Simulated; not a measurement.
# Cs2S: a trial structure relaxed, part 3 of 3

Aim: relax Cs2S from this start, structure listed in a database for this formula (Pnma, No. 62), and see where it ends.

DFT PBE, scalar-relativistic, plane waves, PAW.

## Step 4: Variant: eigensolver.kind davidson, accuracy high, ecutwfc left out

input.yaml reads:

```yaml
crystal:
  lattice:
    - [8.7998977018, 0.0, 0.0]
    - [0.0, 5.4627292022, 0.0]
    - [0.0, 0.0, 10.5519630028]
  atoms:
    - { symbol: Cs, position: [0.482870609, 0.75, 0.3346016328] }
    - { symbol: Cs, position: [0.517129391, 0.25, 0.6653983672] }
    - { symbol: Cs, position: [0.982870609, 0.75, 0.1653983672] }
    - { symbol: Cs, position: [0.017129391, 0.25, 0.8346016328] }
    - { symbol: Cs, position: [0.3575159829, 0.75, 0.9211316924] }
    - { symbol: Cs, position: [0.6424840171, 0.25, 0.0788683076] }
    - { symbol: Cs, position: [0.8575159829, 0.75, 0.5788683076] }
    - { symbol: Cs, position: [0.1424840171, 0.25, 0.4211316924] }
    - { symbol: S, position: [0.2553661627, 0.75, 0.6044780114] }
    - { symbol: S, position: [0.7446338373, 0.25, 0.3955219886] }
    - { symbol: S, position: [0.7553661627, 0.75, 0.8955219886] }
    - { symbol: S, position: [0.2446338373, 0.25, 0.1044780114] }
kpoints:
  mp_grid: { grid: [4, 6, 4] }
hamiltonian:
  xc: pbe
scf:
  occupations: { method: gaussian, width: 0.02 }
  eigensolver: { kind: davidson }
output:
  forces: true
  eigenvalues: true
  stress: true
accuracy: high
```

Run with:

```
$ dft run input.yaml --threads 1 --pin off --max-ram 2560MiB --backend cpu --events-out ev --progress --plain --runs-dir out
```

What it wrote:

```text
Warning: RAYON_NUM_THREADS=1 ignored (pool sized by the plan → 1); use --threads N
Engine: dft, aarch64-unknown-linux-gnu
Pseudopotentials: kind: paw
Pseudopotential: Cs, paw, valence charge 9, recommended cutoff 420 eV (normal), Cs.paw
Pseudopotential: S, paw, valence charge 6, recommended cutoff 420 eV (normal), S.paw
Functional definition: PBE
  parameter kappa = 0.804
  parameter beta = 0.06672455060314922
  exchange = pbe_x(kappa = kappa, mu = beta*pi^2/3)
  correlation = pbe_c(beta = beta)
Crystal: 12 atoms, lattice volume = 507.248 Å³
Basis set: ecut = 420 eV, 9949 PW (Γ), exchange–correlation on 144×90×162 points (8 copies of the dense FFT grid, shifted against one another)
Bands: 60, of which v1, the nominal top of the filled ones, is band 48 counted from 1 (47 counted from 0)
Symmetry: 8 space group operations
Space group: Pnma (ITA 62), of the structure as read, at distance tolerance 8.0e-5 Å
k-points: 36 of 96
Non-local potential: Cs, projectors of the file, l = 0: 3, l = 1: 2, l = 2: 2, l = 3: 2
Non-local potential: S, projectors of the file, l = 0: 2, l = 1: 2, l = 2: 2
PAW form: soft (Blöchl's): semilocal exchange-correlation on the pseudo side does not see the compensation charge
PAW one-centre angular grid: Cs, 194 points (default); XC on 64 Gauss nodes
PAW one-centre angular grid: S, 110 points (default); XC on 64 Gauss nodes
Initial density: superposition of atomic densities (neutral atoms: chi_scale 0, normalization atom), corrected by the library's trained network
Initial wavefunctions: pseudopotential atomic-orbital guess
Functional: x = pbe(κ = 0.804, μ = 0.2195149727645171), c = pbe(β = 0.06672455060314922)
SCF iter   1: F=—  HF=-48986.383350 eV  |F-HF|=—  |Δ(HF+E_count)|=         —  Δρ=5.26e-4  dr2=1.92e-3  ethr=1.77e-3  ⟨swp⟩=18.4  Hψ=12601  notcnv=7  reapply=2
preconditioner: auto → Resta (q_TF=auto, 2.067 Å⁻¹)  ε∞=3.3  [insulator: Δε(μ)=2.113 eV  Ē_g=9.825 eV  σ=0.020 eV  W_gap=1.00  n_scr=72 (ndim 8)  ℏωp=14.7 eV  f_vac=0.007  D(μ)=0.00/eV (n_scr^D=0)  ε∞_Penn≈3.3]
SCF iter   2: F=—  HF=-48986.397011 eV  |F-HF|=—  |Δ(HF+E_count)|=   1.37e-2  Δρ=3.03e-4  dr2=5.33e-4  ethr=2.00e-6  ⟨swp⟩=8.5  Hψ=11052  notcnv=0  defer=248
SCF iter   3: F=—  HF=-48986.397386 eV  |F-HF|=—  |Δ(HF+E_count)|=   3.75e-4  Δρ=1.18e-4  dr2=1.12e-4  ethr=5.55e-7  ⟨swp⟩=3.4  Hψ=4511  notcnv=0  defer=10
automatic band count: iteration 3 solves 54 bands in place of 60: the levels show a gap, and the empty bands left out lie too high to hold charge; the band table lists the bands solved (type scf.n_extra_bands for more)
iter 4 solved again at ethr=1.14e-8 eV; its pass at ethr=1.17e-7 eV (dr2=1.10e-5 eV) is discarded
SCF iter   4: F=—  HF=-48986.397523 eV  |F-HF|=—  |Δ(HF+E_count)|=   1.37e-4  Δρ=4.36e-5  dr2=1.24e-5  ethr=1.14e-8  ⟨swp⟩=3.7  Hψ=9673  notcnv=0  defer=3
eigensolver tolerance schedule calibrated: the retry pair's looser diagonalisation under-reported the residual by θ = 0.11 (0.11/decade); ethr = c·dr2/N_el runs at the constant in force after the calibration composes with the one it found (an armed cap, an earlier calibration), c = 8.3e-2
SCF iter   5: F=—  HF=-48986.397552 eV  |F-HF|=—  |Δ(HF+E_count)|=   2.95e-5  Δρ=9.79e-6  dr2=1.01e-6  ethr=1.07e-8  ⟨swp⟩=3.1  Hψ=4980  notcnv=0  defer=2
SCF iter   6: F=—  HF=-48986.397553 eV  |F-HF|=—  |Δ(HF+E_count)|=   8.20e-7  Δρ=3.87e-6  dr2=1.30e-7  ethr=8.73e-10  ⟨swp⟩=4.9  Hψ=5821  notcnv=0  defer=1
SCF iter   7: F=—  HF=-48986.397553 eV  |F-HF|=—  |Δ(HF+E_count)|=   9.57e-8  Δρ=3.28e-6  dr2=1.04e-7  ethr=1.12e-10  ⟨swp⟩=4.8  Hψ=5732  notcnv=0
iter 8 met the thresholds in force, and the SCF goes on for the forces or the stress (scf.convergence.dr2_threshold)
SCF iter   8: F=-48986.397553 eV  HF=-48986.397553 eV  |F-HF|=1.44e-8  |Δ(HF+E_count)|=   2.56e-8  Δρ=1.39e-6  dr2=1.88e-8  ethr=8.94e-11  ⟨swp⟩=3.0  Hψ=4104  notcnv=0
SCF iter   9: F=—  HF=-48986.397553 eV  |F-HF|=—  |Δ(HF+E_count)|=   2.02e-9  Δρ=2.21e-7  dr2=5.76e-10  ethr=1.62e-11  ⟨swp⟩=4.0  Hψ=6121  notcnv=0
SCF iter  10: F=—  HF=-48986.397553 eV  |F-HF|=—  |Δ(HF+E_count)|=  2.18e-11  Δρ=1.20e-7  dr2=1.53e-10  ethr=1.00e-12  ⟨swp⟩=3.2  Hψ=4393  notcnv=0
SCF iter  11: F=-48986.397553 eV  HF=-48986.397553 eV  |F-HF|=7.28e-12  |Δ(HF+E_count)|=  3.64e-11  Δρ=2.75e-8  dr2=9.69e-12  ethr=1.00e-12  ⟨swp⟩=2.0  Hψ=3672  notcnv=0
SCF 1 converged in 11 iterations: F = -48986.397553 eV  dr2 = 9.69e-12
  Residual-converged pass: ⟨swp⟩=4.2  Hψ=5989  notcnv=0  max |occ|·‖R‖ = 2.3e-7 eV (tolerance 2.3e-7 eV)  dr2=7.47e-13  dr2_onsite=1.98e-14  max |Δocc| = 0.0e0
SCF converged after 11 iterations
Free energy (F): -48986.397553 eV
Harris-Foulkes:  -48986.397553 eV  (|F-HF|=7.28e-12)
Internal energy: -48986.397553 eV  (E = F + TS)
E sigma→0 (E₀):  -48986.397553 eV
Fermi energy:    5.660241 eV
--- Per-component energies (eV) ---
  E_band       = -382.520862
  E_kinetic    = 1568.408000
  E_local      = -2351.924034  (includes V_loc(G=0)·N_el)
  E_nonlocal   = 354.213258
  E_hartree    = 800.474814
  E_xc         = -1788.577525
  E_vxc        = -1368.891618  (∫ρ·V_xc dr)
  E_paw        = -42934.607660  (= ΣΔE_a)
  E_vpaw       = -185.276047  (= ΣTr[D̂ρ^β])
  E_aug_tail   = -0.000005  (compensation charges beyond the density's cutoff)
  E_ewald      = -4634.384401
  E_smearing   = -0.000000  (= −TS)
  E_closure    = -0.000000  (closes the sum)
  Σ components = -48986.397553   (vs F -48986.397553, Δ=0.00e0)
--- Forces (eV/Å), atoms counted from 1 ---
  atom   1  Cs     0.00321671    -0.00000000    -0.00330191
  atom   2  Cs    -0.00321671     0.00000000     0.00330191
  atom   3  Cs     0.00321671    -0.00000000     0.00330191
  atom   4  Cs    -0.00321671     0.00000000    -0.00330191
  atom   5  Cs     0.00331084    -0.00000000     0.00461614
  atom   6  Cs    -0.00331084     0.00000000    -0.00461614
  atom   7  Cs     0.00331084    -0.00000000    -0.00461614
  atom   8  Cs    -0.00331084     0.00000000     0.00461614
  atom   9  S      0.00114081     0.00000000     0.00184173
  atom  10  S     -0.00114081    -0.00000000    -0.00184173
  atom  11  S      0.00114081     0.00000000    -0.00184173
  atom  12  S     -0.00114081    -0.00000000     0.00184173
  max |Σ_I F_I| component: 2.39e-18 eV/Å
--- Stress (GPa, compression-positive) ---
        0.002657       0.000000      -0.000000
        0.000000       0.007243       0.000000
       -0.000000       0.000000       0.028857
  P = ⅓ Tr σ = 0.0129 GPa (0.129 kbar)
--- Band table (eV; the first three rows and the last of 36) ---
  k-point 0: bands = ["-16.9907", "-16.9512", "-16.9416", "-16.9214", "-16.6667", "-16.6424", "-16.5847", "-16.5782", "-5.4845", "-5.4209", "-5.4199", "-5.1432", "-4.1563", "-4.1170", "-4.0532", "-3.9469", "-3.8391", "-3.8058", "-3.7999", "-3.7788", "-3.7521", "-3.7223", "-3.7138", "-3.6686", "-3.6470", "-3.6421", "-3.6409", "-3.4274", "-3.3813", "-3.2806", "-3.2729", "-3.2489", "-3.2179", "-3.1910", "-3.1580", "-3.1553", "4.0331", "4.0654", "4.0791", "4.2124", "4.2190", "4.2210", "4.2491", "4.3024", "4.3043", "4.3430", "4.4955", "4.6042", "6.7163", "7.3352", "7.8984", "8.0042", "8.0904", "8.3534"]
  k-point 1: bands = ["-16.9859", "-16.9596", "-16.9365", "-16.9236", "-16.6629", "-16.6458", "-16.5836", "-16.5790", "-5.4919", "-5.4371", "-5.3628", "-5.1747", "-4.1694", "-4.0927", "-4.0905", "-3.9237", "-3.9117", "-3.8270", "-3.7796", "-3.7538", "-3.7467", "-3.7379", "-3.7312", "-3.6911", "-3.6499", "-3.5959", "-3.5486", "-3.4743", "-3.3347", "-3.3217", "-3.2983", "-3.2331", "-3.2174", "-3.1811", "-3.1640", "-3.1395", "4.0190", "4.0446", "4.1317", "4.1586", "4.1995", "4.2005", "4.2189", "4.3092", "4.3280", "4.4256", "4.4656", "4.5654", "6.9745", "7.4747", "7.9244", "7.9561", "8.0003", "8.1977"]
  k-point 2: bands = ["-16.9738", "-16.9738", "-16.9294", "-16.9294", "-16.6541", "-16.6541", "-16.5812", "-16.5812", "-5.4724", "-5.4724", "-5.2599", "-5.2599", "-4.1530", "-4.1530", "-4.0238", "-4.0238", "-3.8430", "-3.8430", "-3.7894", "-3.7894", "-3.7382", "-3.7382", "-3.7354", "-3.7354", "-3.5519", "-3.5519", "-3.5166", "-3.5166", "-3.3510", "-3.3510", "-3.2755", "-3.2755", "-3.1698", "-3.1698", "-3.1575", "-3.1575", "4.0094", "4.0094", "4.1624", "4.1624", "4.1704", "4.1704", "4.2571", "4.2571", "4.4433", "4.4433", "4.4608", "4.4608", "7.5713", "7.5713", "7.8312", "7.8312", "7.9441", "7.9441"]
  k-point 35: bands = ["-16.9413", "-16.9413", "-16.9413", "-16.9413", "-16.6230", "-16.6230", "-16.6230", "-16.6230", "-5.4451", "-5.4451", "-5.4451", "-5.4451", "-4.1006", "-4.1006", "-4.1006", "-4.1006", "-3.9044", "-3.9044", "-3.9044", "-3.9044", "-3.7430", "-3.7430", "-3.7430", "-3.7430", "-3.5137", "-3.5137", "-3.5137", "-3.5137", "-3.2484", "-3.2484", "-3.2484", "-3.2484", "-3.1734", "-3.1734", "-3.1734", "-3.1734", "4.0696", "4.0696", "4.0696", "4.0696", "4.3778", "4.3778", "4.3778", "4.3778", "4.4626", "4.4626", "4.4626", "4.4626", "8.2858", "8.2858", "8.2858", "8.2858", "8.4757", "8.4757"]
```

It took 2.4 min on 1 thread of Arm Neoverse V1, shared host; peak memory 1.1 GiB.

```csv
run,ending,energy change,pressure (GPa),gap (eV),force (eV/Å),cycles,time
step 3,converged,0,0.0,2.11,0.01,-,7.7 min
variant,converged,0.0 meV/atom,0.0,2.11,0.01,11,2.4 min
```

The changed input (solver and accuracy level) leaves the energy the same to the digits printed.

## Step 5: Results

This closing draws on all 3 parts. Changes of volume or cell count from the first structure of part 1.

Formation energies count from the elements, computed with the same settings in runs not shown here.

| quantity | value |
| --- | --- |
| cell | a = 8.800 Å, b = 5.463 Å, c = 10.552 Å, α = 90.00°, β = 90.00°, γ = 90.00° |
| space group | Pnma (No. 62) |
| volume | 42.27 Å³/atom |
| gap on the mesh | 2.11 eV |
| formation energy from the elements | -1.004 eV/atom |

What this shows: The space group stayed Pnma, and from the first guess the volume went from 40.95 to 42.27 Å³/atom. With -1.00 eV/atom it lies under the elements, which doesn't yet make it stable against other compounds of them.

These are semilocal Kohn-Sham gaps, which aren't the measured quantity. Such gaps usually fall short of the measured ones.
